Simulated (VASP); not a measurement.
# K2ZnC4N4 (Fd-3m) in VASP: electric field gradients with PBEsol

Aim: the electric field gradients of K2ZnC4N4 with PBEsol.

Program: VASP 6.6.1. These are calculated values, not measurements. Logs are shortened: lines on timing, memory, paths and dates and some standing lists are left out, and cuts for length are marked.

**1. The crystal as given**

Symmetry: Fd-3m, No. 227, cubic system. The conventional cell has a = 12.540 Å, b = 12.540 Å, c = 12.540 Å, α = 90.00°, β = 90.00°, γ = 90.00°. K (site symmetry -3m) has 6 N at 2.86 Å as nearest neighbours. Zn (site symmetry -43m) is surrounded by 4 C at 1.95 Å. Around C (site symmetry 3m) lie 1 N at 1.30 Å. N (site symmetry 3m) has 1 C at 1.30 Å as nearest neighbours.

**2. Electric field gradients, PBEsol**

File INCAR:

```
SYSTEM = K2ZnC4N4
ALGO     = Normal         ! electronic algorithm
EDIFF    = 1E-7           ! SCF threshold, eV
ENCUT    = 600            ! plane-wave cutoff, eV
GGA      = PS             ! functional
ISIF     = 2              ! what is computed and relaxed
ISMEAR   = -1             ! smearing method
LASPH    = .True.         ! aspherical terms in the spheres
LCHARG   = .False.        ! write CHGCAR
LEFG     = .True.       
LREAL    = .False.        ! projectors in reciprocal space
LWAVE    = .False.        ! write WAVECAR
NELM     = 80             ! most SCF steps
PREC     = Accurate       ! precision mode
SIGMA    = 0.02           ! smearing width, eV
```

File KPOINTS:

```
k-points
0
Gamma
  3 3 3
  0 0 0
```

File POSCAR:

```
K2ZnC4N4
1.0
    0.0000000000      6.2700000000      6.2700000000
    6.2700000000      0.0000000000      6.2700000000
    6.2700000000      6.2700000000      0.0000000000
K Zn C N
4 2 8 8
Direct
    0.6250000000      0.6250000000      0.6250000000
    0.1250000000      0.6250000000      0.6250000000
    0.6250000000      0.6250000000      0.1250000000
    0.6250000000      0.1250000000      0.6250000000
    0.0000000000      0.0000000000      0.0000000000
    0.2500000000      0.2500000000      0.2500000000
    0.3400000000      0.3400000000      0.3400000000
    0.2700000000      0.9100000000      0.9100000000
    0.3400000000      0.3400000000      0.9800000000
    0.9100000000      0.2700000000      0.9100000000
    0.9800000000      0.3400000000      0.3400000000
    0.9100000000      0.9100000000      0.9100000000
    0.3400000000      0.9800000000      0.3400000000
    0.9100000000      0.9100000000      0.2700000000
    0.4000000000      0.4000000000      0.4000000000
    0.4500000000      0.8500000000      0.8500000000
    0.4000000000      0.4000000000      0.8000000000
    0.8500000000      0.4500000000      0.8500000000
    0.8000000000      0.4000000000      0.4000000000
    0.8500000000      0.8500000000      0.8500000000
    0.4000000000      0.8000000000      0.4000000000
    0.8500000000      0.8500000000      0.4500000000
```

Potentials or basis: VASP PAW PBE potentials, release 64 (K_sv, Zn, C, N).

Command:

```
> cat potpaw_PBE.64/K_sv/POTCAR potpaw_PBE.64/Zn/POTCAR potpaw_PBE.64/C/POTCAR potpaw_PBE.64/N/POTCAR > POTCAR
> mpirun -np 1 vasp_std > vasp.out
```

OUTCAR:

```text
SYSTEM = K2ZnC4N4
   EDIFF = 1E-7
   ENCUT = 600
   GGA = PS
   ISIF = 2
   ISMEAR = -1
   LASPH = .True.
   LREAL = .False.
   NELM = 80
   PREC = Accurate

 ion  position               nearest neighbor table
   1  0.625  0.625  0.625-
   2  0.125  0.625  0.625-
   3  0.625  0.625  0.125-
   4  0.625  0.125  0.625-
   5  0.000  0.000  0.000-   8 1.95  10 1.95  14 1.95  12 1.95
   6  0.250  0.250  0.250-   9 1.95  11 1.95  13 1.95   7 1.95
   7  0.340  0.340  0.340-  15 1.30   6 1.95
   8  0.270  0.910  0.910-  16 1.30   5 1.95
   9  0.340  0.340  0.980-  17 1.30   6 1.95
  10  0.910  0.270  0.910-  18 1.30   5 1.95
  11  0.980  0.340  0.340-  19 1.30   6 1.95
  12  0.910  0.910  0.910-  20 1.30   5 1.95
  13  0.340  0.980  0.340-  21 1.30   6 1.95
  14  0.910  0.910  0.270-  22 1.30   5 1.95
  15  0.400  0.400  0.400-   7 1.30
  16  0.450  0.850  0.850-   8 1.30
  17  0.400  0.400  0.800-   9 1.30
  18  0.850  0.450  0.850-  10 1.30
  19  0.800  0.400  0.400-  11 1.30
  20  0.850  0.850  0.850-  12 1.30
  21  0.400  0.800  0.400-  13 1.30
  22  0.850  0.850  0.450-  14 1.30

  LATTYP: Found a face centered cubic cell.
 ALAT       =    12.5400000000

  Lattice vectors:

 A1 = (   0.0000000000,   6.2700000000,   6.2700000000)
 A2 = (   6.2700000000,   0.0000000000,   6.2700000000)
 A3 = (   6.2700000000,   6.2700000000,   0.0000000000)

Analysis of symmetry for initial positions (statically):
=====================================================================
 Subroutine PRICEL returns:
 Original cell was already a primitive cell.

 Routine SETGRP: Setting up the symmetry group for a
 face centered cubic supercell.

 Subroutine GETGRP returns: Found 48 space group operations
 (whereof 24 operations were pure point group operations)
 out of a pool of 48 trial point group operations.

The static configuration has the point symmetry T_d .
 The point group associated with its full space group is O_h .

Analysis of symmetry for dynamics (positions and initial velocities):
=====================================================================
 Subroutine PRICEL returns:
[... 507 lines left out ...]
 [bands above 78 left out]

------------------------ aborting loop because EDIFF is reached ----------------------------------------

  FORCE on cell =-STRESS in cart. coord.  units (eV):
  Direction    XX          YY          ZZ          XY          YZ          ZX
  --------------------------------------------------------------------------------------
  -------------------------------------------------------------------------------------
  Total      -31.1376449    -31.1376449    -31.1376449      0.0000000     -0.0000000     -0.0000000
  in kB     -101.1960884   -101.1960884   -101.1960884      0.0000000     -0.0000000     -0.0000000
  external PRESSURE =    -101.1960884 kB  Pullay stress =       0.0000000 kB

 VOLUME and BASIS-vectors are now :
 -----------------------------------------------------------------------------
  energy-cutoff  :      600.00
  volume of cell :      492.98
      direct lattice vectors                 reciprocal lattice vectors
     0.000000000  6.270000000  6.270000000    -0.079744817  0.079744817  0.079744817
     6.270000000  0.000000000  6.270000000     0.079744817 -0.079744817  0.079744817
     6.270000000  6.270000000  0.000000000     0.079744817  0.079744817 -0.079744817

 POSITION                                       TOTAL-FORCE (eV/Angst)
 -----------------------------------------------------------------------------------
      7.83750      7.83750      7.83750        -0.000000     -0.000000     -0.000000
      7.83750      4.70250      4.70250        -0.000000     -0.000000     -0.000000
      4.70250      4.70250      7.83750        -0.000000     -0.000000     -0.000000
      4.70250      7.83750      4.70250        -0.000000     -0.000000     -0.000000
      0.00000      0.00000      0.00000        -0.000000     -0.000000     -0.000000
      3.13500      3.13500      3.13500        -0.000000     -0.000000     -0.000000
[... 14 lines left out ...]
      7.52400      5.01600      7.52400         5.504128     -5.504128      5.504128
      8.15100      8.15100     10.65900        -5.504128     -5.504128      5.504128
 -----------------------------------------------------------------------------------
    total drift:                                0.000000      0.000000      0.000000

  FREE ENERGIE OF THE ION-ELECTRON SYSTEM (eV)
  ---------------------------------------------------
  free  energy   TOTEN  =      -149.3047117309 eV

  energy  without entropy=     -149.3047117309  energy(sigma->0) =     -149.30471173

 Electric field gradients (V/A^2)
---------------------------------------------------------------------
 ion       V_xx      V_yy      V_zz      V_xy      V_xz      V_yz
---------------------------------------------------------------------
   1       0.000     0.000    -0.000    -8.574    -8.574    -8.574
   2      -0.000     0.000     0.000     8.574     8.574    -8.574
   3       0.000     0.000    -0.000    -8.574     8.574     8.574
   4       0.000    -0.000     0.000     8.574    -8.574     8.574
   5       0.000     0.000     0.000    -0.005    -0.005    -0.005
   6       0.000     0.000     0.000    -0.005    -0.005    -0.005
[... 14 lines left out ...]
  21      -0.000     0.000    -0.000    31.160   -31.160    31.160
  22      -0.000    -0.000     0.000   -31.160    31.160    31.160
---------------------------------------------------------------------

 Electric field gradients after diagonalization (V/A^2)
 (convention: |V_zz| > |V_xx| > |V_yy|)
----------------------------------------------------------------------
 ion       V_xx      V_yy      V_zz     asymmetry (V_yy - V_xx)/ V_zz
----------------------------------------------------------------------
   1       8.574     8.574   -17.148       0.000
   2       8.574     8.574   -17.148       0.000
   3       8.574     8.574   -17.148       0.000
   4       8.574     8.574   -17.148       0.000
   5       0.005     0.005    -0.010       0.000
   6       0.005     0.005    -0.010       0.000
[... 14 lines left out ...]
  21      31.160    31.160   -62.319       0.000
  22      31.160    31.160   -62.319       0.000
----------------------------------------------------------------------

           NMR quadrupolar parameters

 Cq : quadrupolar parameter    Cq=e*Q*V_zz/h
 eta: asymmetry parameters     (V_yy - V_xx)/ V_zz
 Q  : nuclear electric quadrupole moment in mb (millibarn)
----------------------------------------------------------------------
 ion       Cq(MHz)       eta       Q (mb)
----------------------------------------------------------------------
   1      -0.041       0.000       1.000
   2      -0.041       0.000       1.000
   3      -0.041       0.000       1.000
   4      -0.041       0.000       1.000
   5      -0.000       0.000       1.000
   6      -0.000       0.000       1.000
[... 14 lines left out ...]
  21      -0.151       0.000       1.000
  22      -0.151       0.000       1.000
----------------------------------------------------------------------
```

Wall time 6 min (1 thread of Intel Xeon 6975P-C (Granite Rapids), shared host); peak memory 0.81 GiB.

Results:

| Property | Result |
| --- | --- |
| Free energy | -149.3047 eV |
| Pressure | -10.1 GPa |
| Largest force | 9.741 eV/Å |
| Band gap on the k mesh | 5.01 eV, indirect (least direct gap 5.07 eV) |

Forces on the atoms (eV/Å):
```
K    0.000  0.000  0.000
K    0.000  0.000  0.000
K    0.000  0.000  0.000
K    0.000  0.000  0.000
Zn   0.000  0.000  0.000
Zn   0.000  0.000  0.000
C    5.624  5.624  5.624
C   -5.624  5.624  5.624
C   -5.624 -5.624  5.624
C    5.624 -5.624  5.624
C    5.624 -5.624 -5.624
C   -5.624 -5.624 -5.624
C   -5.624  5.624 -5.624
C    5.624  5.624 -5.624
N   -5.504 -5.504 -5.504
N    5.504 -5.504 -5.504
N    5.504  5.504 -5.504
N   -5.504  5.504 -5.504
N   -5.504  5.504  5.504
N    5.504  5.504  5.504
N    5.504 -5.504  5.504
N   -5.504 -5.504  5.504
```

Levels at points of the mesh, in eV from the valence-band top:
```tsv
k point	band 62	band 63	band 64	band 65	band 66	band 67	band 68	band 69	band 70	band 71
(0.00, 0.00, 0.00)	-0.27	-0.27	-0.07	-0.07	-0.07	5.01	5.01	5.01	5.18	5.18
```

Electric field gradients, principal values (V/Å²):
```csv
atom,Vxx,Vyy,Vzz
1 K,8.574,8.574,-17.148
2 K,8.574,8.574,-17.148
3 K,8.574,8.574,-17.148
4 K,8.574,8.574,-17.148
5 Zn,0.005,0.005,-0.010
6 Zn,0.005,0.005,-0.010
7 C,32.493,32.493,-64.987
8 C,32.493,32.493,-64.986
9 C,32.493,32.493,-64.986
10 C,32.493,32.493,-64.986
11 C,32.493,32.493,-64.986
12 C,32.493,32.493,-64.987
13 C,32.493,32.493,-64.986
14 C,32.493,32.493,-64.986
15 N,31.160,31.160,-62.320
16 N,31.160,31.160,-62.319
17 N,31.160,31.160,-62.319
18 N,31.160,31.160,-62.319
19 N,31.160,31.160,-62.319
20 N,31.160,31.160,-62.320
21 N,31.160,31.160,-62.319
22 N,31.160,31.160,-62.319
```

Caveat: the PAW data sets were made with another functional, which shifts forces and pressure a little; an odd mesh through Γ misses points on the zone boundary, where band edges often lie.
